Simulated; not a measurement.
# Cu2O (Cuprite) (Pn-3m): settings compared

The runs below take Cu2O (Cuprite) through band structure, with LDA, PBEsol+U, r2SCAN, PBE.

Everything below comes from runs of the program. Logs are shortened: lines on timing, memory, paths and dates and some standing lists are left out, and cuts for length are marked.

**Experimental background.**

“Importance of surface oxygen vacancies for ultrafast hot carrier relaxation and transport in Cu2O”, 2021, arxiv:2103.03167 quotes, for a bulk crystal of Cu2O: band gap 2.17 eV (direct).

How close the calculation comes is told below.

**1. The structure**

The structure is cubic, space group Pn-3m (No. 224). The conventional cell has a = 4.260 Å, b = 4.260 Å, c = 4.260 Å, α = 90.00°, β = 90.00°, γ = 90.00°. Around Cu (site symmetry -3m) lie 2 O at 1.84 Å. Around O (site symmetry -43m) lie 4 Cu at 1.84 Å.

**2. Band structure, LDA**

Input file input.yaml:

```yaml
crystal:
  lattice:
    - [4.26, 0.0, 0.0]
    - [0.0, 4.26, 0.0]
    - [0.0, 0.0, 4.26]
  atoms:
    - { symbol: Cu, position: [0.75, 0.25, 0.75] }
    - { symbol: Cu, position: [0.75, 0.75, 0.25] }
    - { symbol: Cu, position: [0.25, 0.75, 0.75] }
    - { symbol: Cu, position: [0.25, 0.25, 0.25] }
    - { symbol: O, position: [0.5, 0.5, 0.5] }
    - { symbol: O, position: [0.0, 0.0, 0.0] }
hamiltonian:
  xc: lda
  pseudopotentials: { kind: paw }
kpoints:
  mp_grid: { grid: [6, 6, 6] }
  band_path:
    path:
      - [[0.0, 0.0, 0.0], [0.0, 0.5, 0.0], [0.5, 0.5, 0.0], [0.0, 0.0, 0.0], [0.5, 0.5, 0.5], [0.0, 0.5, 0.0]]
      - [[0.5, 0.5, 0.0], [0.5, 0.5, 0.5]]
    npoints: 14
scf:
  occupations: { method: fermi_dirac, width: 0.05 }
  n_extra_bands: 15
output:
  forces: true
  stress: true
  eigenvalues: true
  fatbands: true
  write_density: true
  write_potential: true
  elf: true
  volumetric_format: npy
```

Potentials or basis: built-in PAW.

Launch:

```sh
$ dft run input.yaml --threads 2 --pin off --max-ram 5120MiB --backend cpu --events-out ev --progress --plain --runs-dir out
```

The log of the run:

```text
Warning: RAYON_NUM_THREADS=2 ignored (pool sized by the plan → 2); use --threads N
scf.n_extra_bands = 15 over 44 filled bands (N_el = 88.0): the run solves 59 bands
Engine: dft, aarch64-unknown-linux-gnu
Pseudopotentials: kind: paw
Pseudopotential: Cu, paw, valence charge 19, recommended cutoff 420 eV (normal), Cu.paw
Pseudopotential: O, paw, valence charge 6, recommended cutoff 420 eV (normal), O.paw
Functional definition: SPW92
  exchange = slater_x
  correlation = pw_c
Crystal: 6 atoms, lattice volume = 77.309 Å³
Basis set: ecut = 420 eV, 1503 PW (Γ)
Bands: 59, of which v1, the nominal top of the filled ones, is band 44 counted from 1 (43 counted from 0)
Symmetry: 48 space group operations
Space group: Pn-3m (ITA 224), of the structure as read, at distance tolerance 4.3e-5 Å
k-points: 20 of 216
Non-local potential: Cu, projectors of the file, l = 0: 3, l = 1: 2, l = 2: 3, l = 3: 1
Non-local potential: O, projectors of the file, l = 0: 2, l = 1: 2, l = 2: 1
PAW form: soft (Blöchl's): semilocal exchange-correlation on the pseudo side does not see the compensation charge
PAW frozen core: Cu, regenerated for the run's functional, and the local potential with it (the file was generated under x = pbe(κ = 0.804, μ = 0.2195149727645171), c = pbe(β = 0.06672455060314922))
PAW frozen core: O, regenerated for the run's functional, and the local potential with it (the file was generated under x = pbe(κ = 0.804, μ = 0.2195149727645171), c = pbe(β = 0.06672455060314922))
PAW one-centre angular grid: Cu, 590 points (default); XC on 64 Gauss nodes
PAW one-centre angular grid: O, 110 points (default); XC on 64 Gauss nodes
Initial density: superposition of atomic densities (neutral atoms: chi_scale 0, normalization atom), corrected by the library's trained network
Initial wavefunctions: pseudopotential atomic-orbital guess
Functional: x = slater, c = lda
SCF iter   1: F=—  HF=-27330.535572 eV  |F-HF|=—  |Δ(HF+E_count)|=         —  Δρ=2.37e-2  dr2=2.63e-1  ethr=1.77e-3  ⟨swp⟩=5.4  Hψ=4420  notcnv=0  defer=26
preconditioner: auto → Resta (q_TF=auto, 2.788 Å⁻¹)  ε∞=7.1  [insulator: Δε(μ)=0.528 eV  Ē_g=12.838 eV  σ=0.050 eV  W_gap=0.99  n_scr=26 (ndim 8)  ℏωp=31.6 eV  f_vac=0.023  D(μ)=0.00/eV (n_scr^D=0)  ε∞_Penn≈7.1]
SCF iter   2: F=—  HF=-27330.496223 eV  |F-HF|=—  |Δ(HF+E_count)|=   3.93e-2  Δρ=1.20e-2  dr2=6.45e-2  ethr=2.98e-4  ⟨swp⟩=2.0  Hψ=2019  notcnv=0  defer=162
SCF iter   3: F=—  HF=-27330.473306 eV  |F-HF|=—  |Δ(HF+E_count)|=   2.29e-2  Δρ=5.12e-3  dr2=9.47e-3  ethr=7.33e-5  ⟨swp⟩=2.0  Hψ=1859  notcnv=0  defer=162
SCF iter   4: F=—  HF=-27330.471555 eV  |F-HF|=—  |Δ(HF+E_count)|=   1.75e-3  Δρ=1.79e-3  dr2=1.11e-3  ethr=1.08e-5  ⟨swp⟩=2.5  Hψ=1679  notcnv=0  defer=162
SCF iter   5: F=—  HF=-27330.471206 eV  |F-HF|=—  |Δ(HF+E_count)|=   3.49e-4  Δρ=2.73e-4  dr2=3.96e-5  ethr=1.26e-6  ⟨swp⟩=2.8  Hψ=1574  notcnv=0  defer=162
SCF iter   6: F=—  HF=-27330.471205 eV  |F-HF|=—  |Δ(HF+E_count)|=   1.12e-6  Δρ=4.51e-5  dr2=8.99e-7  ethr=4.50e-8  ⟨swp⟩=2.0  Hψ=1506  notcnv=0  defer=162
SCF iter   7: F=—  HF=-27330.471205 eV  |F-HF|=—  |Δ(HF+E_count)|=   1.20e-7  Δρ=2.08e-5  dr2=1.51e-7  ethr=1.14e-10  ⟨swp⟩=13.0  Hψ=9194  notcnv=0
SCF iter   8: F=-27330.471205 eV  HF=-27330.471205 eV  |F-HF|=1.43e-9  |Δ(HF+E_count)|=   5.49e-8  Δρ=2.59e-6  dr2=4.49e-9  ethr=1.14e-10  ⟨swp⟩=7.0  Hψ=6094  notcnv=0
SCF 1 converged in 8 iterations: F = -27330.471205 eV  dr2 = 4.49e-9
NSCF: frozen V_eff on 86 k-points
SCF converged after 8 iterations
Free energy (F): -27330.471205 eV
Harris-Foulkes:  -27330.471205 eV  (|F-HF|=1.43e-9)
Internal energy: -27330.471124 eV  (E = F + TS)
E sigma→0 (E₀):  -27330.471165 eV
Entropy (-TS):   -0.000081 eV (-0.013 meV/atom)
Fermi energy:    10.851621 eV
--- Per-component energies (eV) ---
  E_band       = -1853.769236
  E_kinetic    = 1543.419489
  E_local      = -19744.808585  (includes V_loc(G=0)·N_el)
  E_nonlocal   = 1695.187711
  E_hartree    = 8596.763916
  E_xc         = -493.472380
  E_vxc        = -638.330964  (∫ρ·V_xc dr)
  E_paw        = -6679.300466  (= ΣΔE_a)
  E_vpaw       = -1902.772034  (= ΣTr[D̂ρ^β])
  E_aug_tail   = 0.005857  (compensation charges beyond the density's cutoff)
  E_ewald      = -12250.259150
  E_core_change = 1.992483  (= ΣΔE_core)
  E_smearing   = -0.000081  (= −TS)
  E_closure    = -0.000000  (closes the sum)
  Σ components = -27330.471205   (vs F -27330.471205, Δ=0.00e0)
--- Forces (eV/Å), atoms counted from 1 ---
  atom   1  Cu     0.00000000    -0.00000000     0.00000000
  atom   2  Cu     0.00000000    -0.00000000    -0.00000000
  atom   3  Cu     0.00000000    -0.00000000     0.00000000
  atom   4  Cu     0.00000000    -0.00000000     0.00000000
  atom   5  O      0.00000000     0.00000000    -0.00000000
  atom   6  O      0.00000000     0.00000000    -0.00000000
  max |Σ_I F_I| component: 4.63e-18 eV/Å
--- Stress (GPa, compression-positive) ---
       -8.388645       0.000000       0.000000
        0.000000      -8.388645       0.000000
        0.000000       0.000000      -8.388645
  P = ⅓ Tr σ = -8.3886 GPa (-83.886 kbar)
--- Band table (eV; the first three rows and the last of 20) ---
  k-point 0: bands = ["-100.6849", "-100.6834", "-100.6834", "-100.6834", "-58.6883", "-58.6735", "-58.6735", "-58.6735", "-58.4455", "-58.4455", "-58.4376", "-58.4376", "-58.4376", "-58.4341", "-58.4341", "-58.4341", "-9.3638", "-8.5675", "3.2025", "3.2025", "3.2025", "5.6332", "5.6864", "5.6864", "5.6864", "7.5073", "7.5073", "7.6161", "7.6161", "7.6161", "8.5285", "8.5285", "8.6321", "8.6321", "8.6321", "8.7888", "8.7888", "8.7888", "8.9854", "8.9854", "8.9854", "10.5353", "10.5353", "10.5353", "11.0728", "11.7402", "11.7402", "18.3829", "18.3829", "18.3829", "19.7629", "19.7629", "19.7629", "21.0509", "23.1186", "23.1186", "23.1186", "23.2859", "23.2859"]
  k-point 1: bands = ["-100.6848", "-100.6835", "-100.6833", "-100.6833", "-58.6873", "-58.6745", "-58.6735", "-58.6735", "-58.4450", "-58.4447", "-58.4381", "-58.4374", "-58.4374", "-58.4349", "-58.4343", "-58.4343", "-9.3099", "-8.6201", "3.2751", "3.3057", "3.3057", "5.0884", "5.4214", "5.4214", "6.0879", "7.5567", "7.6171", "7.6678", "7.8155", "7.8155", "8.5154", "8.5484", "8.5721", "8.6711", "8.6711", "8.6931", "8.8429", "8.8429", "8.8496", "8.9619", "8.9619", "9.6684", "10.4653", "10.4653", "11.3143", "12.1801", "12.6628", "17.9379", "18.2475", "18.2475", "18.4716", "19.1879", "19.1879", "22.0197", "23.0675", "23.3004", "23.8622", "23.8622", "24.9259"]
  k-point 2: bands = ["-100.6845", "-100.6838", "-100.6834", "-100.6834", "-58.6846", "-58.6772", "-58.6735", "-58.6735", "-58.4435", "-58.4427", "-58.4396", "-58.4370", "-58.4370", "-58.4370", "-58.4347", "-58.4347", "-9.1633", "-8.7645", "3.5010", "3.5820", "3.5820", "4.4484", "4.9022", "4.9022", "6.5351", "7.5186", "7.7081", "7.9436", "8.1468", "8.1468", "8.3266", "8.3905", "8.4843", "8.6029", "8.6248", "8.6248", "8.7584", "8.7988", "8.8850", "8.8850", "9.1396", "9.1396", "10.2766", "10.2766", "11.9687", "13.2630", "13.2742", "16.5200", "17.9738", "17.9738", "18.1469", "18.4399", "18.4399", "21.8150", "23.2496", "24.3028", "24.8459", "24.8459", "24.9171"]
  k-point 19: bands = ["-100.6839", "-100.6837", "-100.6837", "-100.6837", "-58.6889", "-58.6734", "-58.6734", "-58.6734", "-58.4447", "-58.4447", "-58.4447", "-58.4345", "-58.4345", "-58.4343", "-58.4343", "-58.4343", "-9.1718", "-8.6504", "3.3002", "3.3002", "3.3002", "4.7969", "4.7969", "4.7969", "7.2797", "7.2797", "7.2797", "8.0085", "8.0085", "8.2475", "8.2475", "8.2475", "8.5844", "8.5844", "8.5844", "8.8005", "8.8005", "8.8005", "8.9307", "8.9307", "9.5189", "9.9691", "9.9691", "9.9691", "12.9546", "12.9546", "12.9546", "15.3790", "15.3790", "15.3790", "17.5855", "18.1393", "24.2608", "24.2608", "25.3887", "25.3887", "25.3887", "26.7241", "26.7241"]
```

Run time: 9.3 s. Hardware: 2 threads of Arm Neoverse V2, shared host; peak memory 0.46 GiB.

Results:

```yaml
Free_energy: -27330.4712 eV
Pressure: -8.4 GPa
Band_gap_on_the_k_mesh: 0.54 eV, direct
Band_gap_along_the_path: 0.54 eV, direct
```

Levels at the corners of the path, in eV from the valence-band top:
| point | band 42 | band 43 | band 44 | band 45 | band 46 | band 47 |
| --- | --- | --- | --- | --- | --- | --- |
| Γ | 0.00 | 0.00 | 0.00 | 0.54 | 1.20 | 1.20 |
| X | -1.18 | -0.41 | -0.41 | 2.26 | 2.26 | 4.21 |
| M | -1.20 | -0.67 | -0.67 | 1.90 | 1.90 | 3.83 |
| Γ | 0.00 | 0.00 | 0.00 | 0.54 | 1.20 | 1.20 |
| R | -0.57 | -0.57 | -0.57 | 2.42 | 2.42 | 2.42 |
| X | -1.18 | -0.41 | -0.41 | 2.26 | 2.26 | 4.21 |
| M | -1.20 | -0.67 | -0.67 | 1.90 | 1.90 | 3.83 |
| R | -0.57 | -0.57 | -0.57 | 2.42 | 2.42 | 2.42 |

Caveat: the pressure holds a Pulay correction of +0.5 GPa for the finite cutoff; the PAW data sets come from PBE, with cores solved anew for the run's functional, which leaves a small shift of forces and pressure.

**3. Band structure, PBEsol+U**

input.yaml: that of step 2 with these lines changed.

```diff
@@ -13,4 +13,5 @@
 hamiltonian:
-  xc: lda
+  xc: pbesol
   pseudopotentials: { kind: paw }
+  hubbard: { sites: [{ species: Cu, l: d, u_eff: 3.0 }] }
 kpoints:
@@ -29,6 +30,2 @@
   eigenvalues: true
-  fatbands: true
-  write_density: true
-  write_potential: true
-  elf: true
-  volumetric_format: npy
+  fatbands: false
```

Potentials or basis: built-in PAW.

Launch:

```sh
$ dft run input.yaml --threads 2 --pin off --max-ram 5120MiB --backend cpu --events-out ev --progress --plain --runs-dir out
```

Run time: 7.7 s. Hardware: 2 threads of Arm Neoverse V2, shared host; peak memory 0.54 GiB.

Results (log left out):

| Quantity | Value |
| --- | --- |
| Free energy | -27472.2373 eV |
| Pressure | -1.4 GPa |
| Band gap on the k mesh | 0.70 eV, direct |
| Band gap along the path | 0.70 eV, direct |

Levels at the corners of the path, in eV from the valence-band top:
```csv
point,band 41,band 42,band 43,band 44,band 45,band 46,band 47,band 48
Γ,-2.22,0.00,0.00,0.00,0.70,1.69,1.69,8.42
X,-1.46,-1.46,-0.40,-0.40,2.59,2.59,4.73,4.73
M,-1.49,-1.49,-0.68,-0.68,2.31,2.31,4.26,4.26
Γ,-2.22,0.00,0.00,0.00,0.70,1.69,1.69,8.42
R,-1.10,-0.68,-0.68,-0.68,2.91,2.91,2.91,5.34
X,-1.46,-1.46,-0.40,-0.40,2.59,2.59,4.73,4.73
M,-1.49,-1.49,-0.68,-0.68,2.31,2.31,4.26,4.26
R,-1.10,-0.68,-0.68,-0.68,2.91,2.91,2.91,5.34
```

Eigenvalues of the final occupation matrices:
```csv
site,spin,trace,eigenvalues
site 1,1,4.85,0.87 0.99 0.99 1.00 1.00
site 2,1,4.85,0.87 0.99 0.99 1.00 1.00
site 3,1,4.85,0.87 0.99 0.99 1.00 1.00
site 4,1,4.85,0.87 0.99 0.99 1.00 1.00
```

Caveat: the pressure holds a Pulay correction of +0.4 GPa for the finite cutoff; the PAW data sets come from PBE, with cores solved anew for the run's functional, which leaves a small shift of forces and pressure.

**4. Band structure, r2SCAN**

input.yaml: that of step 3 with these lines changed.

```diff
@@ -13,5 +13,4 @@
 hamiltonian:
-  xc: pbesol
+  xc: r2scan
   pseudopotentials: { kind: paw }
-  hubbard: { sites: [{ species: Cu, l: d, u_eff: 3.0 }] }
 kpoints:
```

Launch:

```sh
$ dft run input.yaml --threads 2 --pin off --max-ram 5120MiB --backend cpu --events-out ev --progress --plain --runs-dir out
```

Run time: 12 s. Hardware: 2 threads of Arm Neoverse V2, shared host; peak memory 0.56 GiB.

It converged, with:

```yaml
Free_energy: -27659.8379 eV
Pressure: -1.2 GPa
Band_gap_on_the_k_mesh: 0.77 eV, direct
Band_gap_along_the_path: 0.77 eV, direct
```

Levels at the corners of the path, in eV from the valence-band top:
```
point  band 40  band 41  band 42  band 43  band 44  band 45  band 46  band 47  band 48  band 49
    Γ    -1.64    -1.64     0.00     0.00     0.00     0.77     1.48     1.48     8.43     8.43
    X    -1.76    -1.29    -1.29    -0.37    -0.37     2.51     2.51     4.51     4.51     7.87
    M    -1.56    -1.30    -1.30    -0.65    -0.65     2.19     2.19     4.14     4.14     7.21
    Γ    -1.64    -1.64     0.00     0.00     0.00     0.77     1.48     1.48     8.43     8.43
    R    -1.69    -0.91    -0.60    -0.60    -0.60     2.71     2.71     2.71     5.24     5.24
    X    -1.76    -1.29    -1.29    -0.37    -0.37     2.51     2.51     4.51     4.51     7.87
    M    -1.56    -1.30    -1.30    -0.65    -0.65     2.19     2.19     4.14     4.14     7.21
    R    -1.69    -0.91    -0.60    -0.60    -0.60     2.71     2.71     2.71     5.24     5.24
```

Caveat: the PAW data sets come from PBE, with cores solved anew for the run's functional, which leaves a small shift of forces and pressure.

**5. Band structure, PBE**

input.yaml: that of step 4 with these lines changed.

```diff
@@ -13,4 +13,4 @@
 hamiltonian:
-  xc: r2scan
-  pseudopotentials: { kind: paw }
+  xc: pbe
+  pseudopotentials: { kind: nc, accuracy: standard }
 kpoints:
@@ -29,2 +29,6 @@
   eigenvalues: true
-  fatbands: false
+  fatbands: true
+  write_density: true
+  write_potential: true
+  elf: true
+  volumetric_format: npy
```

Potentials or basis: PseudoDojo standard (PBE files).

Launch:

```sh
$ dft run input.yaml --threads 2 --pin off --max-ram 5120MiB --backend cpu --events-out ev --progress --plain --runs-dir out
```

It took 39 s on 2 threads of Arm Neoverse V2, shared host; peak memory 1.2 GiB.

Results (log left out):

```
Free energy             : -21536.2722 eV
Pressure                : 3.2 GPa
Band gap on the k mesh  : 0.50 eV, direct
Band gap along the path : 0.50 eV, direct
```

Levels at the corners of the path, in eV from the valence-band top:
| point | band 40 | band 41 | band 42 | band 43 | band 44 | band 45 | band 46 | band 47 | band 48 | band 49 |
| --- | --- | --- | --- | --- | --- | --- | --- | --- | --- | --- |
| Γ | -1.46 | -1.46 | 0.00 | 0.00 | 0.00 | 0.50 | 1.20 | 1.20 | 7.88 | 7.88 |
| X | -1.59 | -1.18 | -1.18 | -0.41 | -0.41 | 2.21 | 2.21 | 4.21 | 4.21 | 7.36 |
| M | -1.44 | -1.19 | -1.19 | -0.66 | -0.66 | 1.90 | 1.90 | 3.79 | 3.79 | 6.77 |
| Γ | -1.46 | -1.46 | 0.00 | 0.00 | 0.00 | 0.50 | 1.20 | 1.20 | 7.88 | 7.88 |
| R | -1.51 | -1.02 | -0.54 | -0.54 | -0.54 | 2.40 | 2.40 | 2.40 | 4.84 | 4.84 |
| X | -1.59 | -1.18 | -1.18 | -0.41 | -0.41 | 2.21 | 2.21 | 4.21 | 4.21 | 7.36 |
| M | -1.44 | -1.19 | -1.19 | -0.66 | -0.66 | 1.90 | 1.90 | 3.79 | 3.79 | 6.77 |
| R | -1.51 | -1.02 | -0.54 | -0.54 | -0.54 | 2.40 | 2.40 | 2.40 | 4.84 | 4.84 |

**6. Overview**

```tsv
level	potentials or basis	U	cutoff (eV)	hubbard projectors	double counting	gap on the mesh (eV)	pressure (GPa)
LDA	built-in PAW	-	420	-	-	0.54	-8.4
PBEsol+U	built-in PAW	Cu d U = 3 eV	420	ortho-atomic (the default)	fll (the default)	0.70	-1.4
r2SCAN	built-in PAW	-	500	-	-	0.77	-1.2
PBE	PseudoDojo standard (PBE files)	-	1252	-	-	0.50	3.2
```

Alike in all rows: task band structure; no spin polarisation; cell as given; k mesh 6 × 6 × 6; smearing fermi-dirac 0.05 eV.

Caveats: the PAW data sets come from PBE, with cores solved anew for the run's functional, which leaves a small shift of forces and pressure (some runs).

Total energies depend on the potentials used, so only differences within one code and one set of settings carry meaning.

**7. Against experiment**

Step 2. Measured gap of Cu2O: 2.17 eV (direct; quoted in “Importance of surface oxygen vacancies for ultrafast hot carrier relaxation and transport in Cu2O”, 2021, arxiv:2103.03167). This calculation gives 0.54 eV (-1.63 eV). So large a miss can be the level of theory's own, or it may mean another phase, state or a wrong row. The value is that of LDA, without temperature or zero-point motion. Semilocal functionals fall short of measured gaps as a rule.

Step 3. Measured gap of Cu2O: 2.17 eV (direct; quoted in “Importance of surface oxygen vacancies for ultrafast hot carrier relaxation and transport in Cu2O”, 2021, arxiv:2103.03167). This calculation gives 0.70 eV (-1.47 eV). So large a miss can be the level of theory's own, or it may mean another phase, state or a wrong row. The value is that of PBEsol+U, without temperature or zero-point motion.

Step 4. A measured gap of Cu2O is 2.17 eV (direct; quoted in “Importance of surface oxygen vacancies for ultrafast hot carrier relaxation and transport in Cu2O”, 2021, arxiv:2103.03167); the calculated 0.77 eV misses it by -1.40 eV. So large a miss can be the level of theory's own, or it may mean another phase, state or a wrong row. The value is that of r2SCAN, without temperature or zero-point motion.

Step 5. Measured gap of Cu2O: 2.17 eV (direct; quoted in “Importance of surface oxygen vacancies for ultrafast hot carrier relaxation and transport in Cu2O”, 2021, arxiv:2103.03167). This calculation gives 0.50 eV (-1.67 eV). So large a miss can be the level of theory's own, or it may mean another phase, state or a wrong row. The value is that of PBE, without temperature or zero-point motion. Semilocal functionals fall short of measured gaps as a rule.
